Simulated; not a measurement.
**Straining YRh**

These are results of an electronic-structure code, DFT r2SCAN, scalar-relativistic, plane waves, PAW, not measurements. Settings: 500 eV cutoff, 12×12×12 k-mesh, Gaussian smearing of 0.10 eV, no spin polarisation.

Reference structure (relaxed):

```yaml
crystal:
  lattice:
    - [3.41661, 0.00000, 0.00000]
    - [0.00000, 3.41661, 0.00000]
    - [0.00000, 0.00000, 3.41661]
  atoms:
    - { symbol: Y, position: [0.50000, 0.50000, 0.50000] }
    - { symbol: Rh, position: [0.00000, 0.00000, 0.00000] }
```

Deformation: c alone is stretched, the rest of the cell is held and the atoms relax, all within the symmetry that the strain leaves. Energies are extrapolated to zero smearing.

```
strain (%)  ΔE (meV/atom) a (Å) b (Å) c (Å)
      -6.0           38.8  3.417  3.417  3.212
      -4.0           15.4  3.417  3.417  3.280
      -2.0            3.0  3.417  3.417  3.348
      +0.0            0.0  3.417  3.417  3.417
      +2.0            2.2  3.417  3.417  3.485
      +4.0           10.8  3.417  3.417  3.553
      +6.0           27.2  3.417  3.417  3.622
```

Does one stiffness describe the whole range?

No: the innermost pair of points gives (1/V) d²E/dε² = 105 GPa and a cubic fit over all points 150 GPa, so terms beyond the third order count over this range.

Cost: 7 of the runs behind this (r2SCAN single point; inputs of 2 atoms) needed 8.6 to 18 s of wall time each (median 16 s), on one thread (processor not recorded). The program was a development build.
